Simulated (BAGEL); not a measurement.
**C3H6O (acetone): HF/6-31G(d,p) (density fitting with svp-jkfit, spherical functions)**

What is the energy change on altering one bond length of C3H6O (acetone) at HF/6-31G** (density fitting with svp-jkfit, spherical functions)? 

Program for the calculation: BAGEL 1.2.2.

1 further run of the same task is left out (set aside as unsound or not needed).

**The experiment to reproduce.**

From NIST CCCBDB, for the gas: dipole moment 2.88 D.

The runs below are set against these values where they give the same quantity.

## (1) Starting point

C3H6O has 10 atoms, charge 0, and is taken as a singlet. As SMILES, `CC(C)=O`. The coordinates come from a PBE0-D4/def2-TZVP relaxation.

Bond lengths: C1–C2 1.506 Å, C2–C3 1.506 Å, C2–O4 1.206 Å, C1–H5 1.093 Å, C1–H6 1.094 Å, C1–H7 1.088 Å, C3–H8 1.094 Å, C3–H9 1.088 Å, C3–H10 1.093 Å. Some angles: C1–C2–C3 116.4°, C1–C2–O4 121.8°, C3–C2–O4 121.8°, C2–C1–H5 110.6°, C2–C1–H6 109.7°, C2–C1–H7 110.1°, C2–C3–H8 109.7°, C2–C3–H9 110.1°, C2–C3–H10 110.6°, H5–C1–H6 106.8°.

## (2) Energy and gradient at HF/6-31G(d,p) (density fitting with svp-jkfit, spherical functions)

input.json

```json
{ "bagel" : [

{
  "title" : "molecule",
  "basis" : "6-31gss.json",
  "df_basis" : "svp-jkfit",
  "geometry" : [
    { "atom" : "C", "xyz" : [ -1.44280590,  1.59436193, -1.14422917 ] },
    { "atom" : "C", "xyz" : [  0.94108361,  0.08825021, -0.75702429 ] },
    { "atom" : "C", "xyz" : [  0.99229519, -1.63688077,  1.50630069 ] },
    { "atom" : "O", "xyz" : [  2.71175699,  0.25473508, -2.18093292 ] },
    { "atom" : "H", "xyz" : [ -3.09404858,  0.35243392, -1.15518958 ] },
    { "atom" : "H", "xyz" : [ -1.69791892,  2.91169001,  0.42896783 ] },
    { "atom" : "H", "xyz" : [ -1.33754815,  2.64448274, -2.90942234 ] },
    { "atom" : "H", "xyz" : [ -0.44200694, -3.11067817,  1.29181678 ] },
    { "atom" : "H", "xyz" : [  2.84725035, -2.50502095,  1.69281666 ] },
    { "atom" : "H", "xyz" : [  0.52175338, -0.59337400,  3.22651839 ] }
  ]
},
{
  "title" : "force",
  "method" : [
    {
      "title" : "hf"
    }
  ]
}

]}
```

The basis set 6-31G** is read from a file made from the Basis Set Exchange's data (not shown).

Run with:

```bash
$ BAGEL_NUM_THREADS=1 BAGEL input.json > input.out
```

Log:

```text
* using 1 threads per process

  ===============================================================
  ===============================================================

  *** Geometry ***

  { "atom" : "C", "xyz" : [     -1.442806,      1.594362,     -1.144229 ] },
  { "atom" : "C", "xyz" : [      0.941084,      0.088250,     -0.757024 ] },
  { "atom" : "C", "xyz" : [      0.992295,     -1.636881,      1.506301 ] },
  { "atom" : "O", "xyz" : [      2.711757,      0.254735,     -2.180933 ] },
  { "atom" : "H", "xyz" : [     -3.094049,      0.352434,     -1.155190 ] },
  { "atom" : "H", "xyz" : [     -1.697919,      2.911690,      0.428968 ] },
  { "atom" : "H", "xyz" : [     -1.337548,      2.644483,     -2.909422 ] },
  { "atom" : "H", "xyz" : [     -0.442007,     -3.110678,      1.291817 ] },
  { "atom" : "H", "xyz" : [      2.847250,     -2.505021,      1.692817 ] },
  { "atom" : "H", "xyz" : [      0.521753,     -0.593374,      3.226518 ] },

  Number of auxiliary basis functions:      410

  Since a DF basis is specified, we compute 2- and 3-index integrals:
    o Being stored without compression. Storage requirement is 0.024 GB

  Number of basis functions:       86
  Number of electrons      :       32

    * METHOD: MOLECULE                             0.18

  The gradients will be computed analytically.

  *** RHF ***

  === Nuclear Repulsion ===
   119.9187136715

      * DIIS with orbital gradients will be used.

  === RHF iteration (6-31gss.json) ===
      0       -191.75696487          0.01867342           0.05
      1       -191.88414450          0.01347475           0.04
      2       -191.96699854          0.00235034           0.04
      3       -191.97038545          0.00074617           0.04
      4       -191.97080510          0.00019118           0.04
      5       -191.97087088          0.00006851           0.04
      6       -191.97087868          0.00001524           0.04
      7       -191.97087897          0.00000231           0.04
      8       -191.97087898          0.00000047           0.04
      9       -191.97087898          0.00000021           0.04
     10       -191.97087898          0.00000006           0.04
     11       -191.97087898          0.00000002           0.05
     12       -191.97087898          0.00000001           0.04
    * SCF iteration converged.

    * Permanent dipole moment:
           (    0.987363,     0.092695,    -0.794134) a.u.

  * Nuclear energy gradient

    o Atom   0
        x          0.0062216738
        y         -0.0045416581
        z          0.0009102154
    o Atom   1
        x         -0.0197107677
        y         -0.0018482529
        z          0.0158388777
    o Atom   2
        x         -0.0000648134
        y          0.0050699314
        z         -0.0058522668
    o Atom   3
        x          0.0189203927
        y          0.0017838003
        z         -0.0152147067
    o Atom   4
        x         -0.0040428455
        y         -0.0030346692
        z          0.0007490495
    o Atom   5
        x         -0.0008012331
        y          0.0027592849
        z          0.0042021066
    o Atom   6
        x          0.0004784800
        y          0.0027918721
        z         -0.0045977927
    o Atom   7
        x         -0.0039475075
        y         -0.0031925526
        z         -0.0003895512
    o Atom   8
        x          0.0048471549
        y         -0.0022769190
        z          0.0002928674
    o Atom   9
        x         -0.0019005341
        y          0.0024891631
        z          0.0040612009
  * Gradient computed with                              1.37

    * METHOD: FORCE                                2.05

  ===============================================================
```

Run time: 2.4 s. Hardware: 1 thread of Arm Neoverse V2, shared host; peak memory 0.14 GiB.

## (3) The distorted shape, same level

input.json

```json
{ "bagel" : [

{
  "title" : "molecule",
  "basis" : "6-31gss.json",
  "df_basis" : "svp-jkfit",
  "geometry" : [
    { "atom" : "C", "xyz" : [ -1.90648422,  1.81136863, -1.19085249 ] },
    { "atom" : "C", "xyz" : [  0.47740529,  0.30525691, -0.80364761 ] },
    { "atom" : "C", "xyz" : [  0.52861687, -1.41987407,  1.45967737 ] },
    { "atom" : "O", "xyz" : [  2.24807867,  0.47174178, -2.22755624 ] },
    { "atom" : "H", "xyz" : [ -3.55772690,  0.56944062, -1.20181290 ] },
    { "atom" : "H", "xyz" : [ -2.16159724,  3.12869671,  0.38234451 ] },
    { "atom" : "H", "xyz" : [ -1.80122647,  2.86148944, -2.95604566 ] },
    { "atom" : "H", "xyz" : [ -0.90568526, -2.89367147,  1.24519346 ] },
    { "atom" : "H", "xyz" : [  2.84725035, -2.50502095,  1.69281666 ] },
    { "atom" : "H", "xyz" : [  0.05807506, -0.37636730,  3.17989506 ] }
  ]
},
{
  "title" : "force",
  "method" : [
    {
      "title" : "hf"
    }
  ]
}

]}
```

The basis set 6-31G** is read from a file made from the Basis Set Exchange's data (not shown).

Run with:

```bash
$ BAGEL_NUM_THREADS=1 BAGEL input.json > input.out
```

Log:

```text
* using 1 threads per process

  ===============================================================
  ===============================================================

  *** Geometry ***

  { "atom" : "C", "xyz" : [     -1.906484,      1.811369,     -1.190852 ] },
  { "atom" : "C", "xyz" : [      0.477405,      0.305257,     -0.803648 ] },
  { "atom" : "C", "xyz" : [      0.528617,     -1.419874,      1.459677 ] },
  { "atom" : "O", "xyz" : [      2.248079,      0.471742,     -2.227556 ] },
  { "atom" : "H", "xyz" : [     -3.557727,      0.569441,     -1.201813 ] },
  { "atom" : "H", "xyz" : [     -2.161597,      3.128697,      0.382345 ] },
  { "atom" : "H", "xyz" : [     -1.801226,      2.861489,     -2.956046 ] },
  { "atom" : "H", "xyz" : [     -0.905685,     -2.893671,      1.245193 ] },
  { "atom" : "H", "xyz" : [      2.847250,     -2.505021,      1.692817 ] },
  { "atom" : "H", "xyz" : [      0.058075,     -0.376367,      3.179895 ] },

  Number of auxiliary basis functions:      410

  Since a DF basis is specified, we compute 2- and 3-index integrals:
    o Being stored without compression. Storage requirement is 0.024 GB

  Number of basis functions:       86
  Number of electrons      :       32

    * METHOD: MOLECULE                             0.18

  The gradients will be computed analytically.

  *** RHF ***

  === Nuclear Repulsion ===
   118.9836083733

      * DIIS with orbital gradients will be used.

  === RHF iteration (6-31gss.json) ===
      0       -191.72276504          0.01853587           0.05
      1       -191.84975596          0.01349241           0.04
      2       -191.93354150          0.00235526           0.04
      3       -191.93701264          0.00077730           0.04
      4       -191.93746891          0.00019891           0.04
      5       -191.93754090          0.00007361           0.04
      6       -191.93754967          0.00002002           0.04
      7       -191.93755009          0.00000650           0.04
      8       -191.93755012          0.00000147           0.04
      9       -191.93755012          0.00000053           0.04
     10       -191.93755012          0.00000018           0.04
     11       -191.93755012          0.00000004           0.05
     12       -191.93755012          0.00000002           0.04
     13       -191.93755012          0.00000001           0.04
    * SCF iteration converged.

    * Permanent dipole moment:
           (    1.053864,     0.045408,    -0.766197) a.u.

  * Nuclear energy gradient

    o Atom   0
        x          0.0071818829
        y         -0.0039075958
        z         -0.0006418035
    o Atom   1
        x         -0.0282408254
        y          0.0008164018
        z          0.0171299668
    o Atom   2
        x         -0.0712231783
        y          0.0386668781
        z         -0.0136159726
    o Atom   3
        x          0.0210658634
        y          0.0005016815
        z         -0.0147319034
    o Atom   4
        x         -0.0038899520
        y         -0.0031934908
        z          0.0008677238
    o Atom   5
        x         -0.0007313349
        y          0.0026920736
        z          0.0043050001
    o Atom   6
        x          0.0001058449
        y          0.0030715996
        z         -0.0046501554
    o Atom   7
        x         -0.0079908358
        y         -0.0011994859
        z         -0.0007538822
    o Atom   8
        x          0.0896407188
        y         -0.0416885428
        z          0.0085544049
    o Atom   9
        x         -0.0059181837
        y          0.0042404807
        z          0.0035366215
  * Gradient computed with                              1.38

    * METHOD: FORCE                                2.12

  ===============================================================
```

Run time: 2.5 s. Hardware: 1 thread of Arm Neoverse V2, shared host; peak memory 0.14 GiB.

## (4) What came out

Level: HF/6-31G** (density fitting with svp-jkfit, spherical functions).

```
                                                         quantity          value
                                        first shape: total energy  -191.97088 Eh
                                       first shape: dipole moment         3.23 D
                            first shape: largest force on an atom     1.304 eV/Å
                                    distorted shape: total energy  -191.93755 Eh
                                   distorted shape: dipole moment         3.31 D
                        distorted shape: largest force on an atom     5.103 eV/Å
energy change with the C3–H9 bond stretched from 1.088 to 1.360 Å       0.907 eV
```

In words: With the C3–H9 bond stretched from 1.088 to 1.360 Å the energy rises by 0.91 eV (87.5 kJ/mol). The first shape isn't relaxed at this level, so the change isn't measured from a minimum. The largest force (first shape) is 1.30 eV/Å: the shape isn't a stationary point for this species at this level. The measured dipole moment is 2.88 D (NIST CCCBDB); the computed value is 0.35 D (12 %) too high.
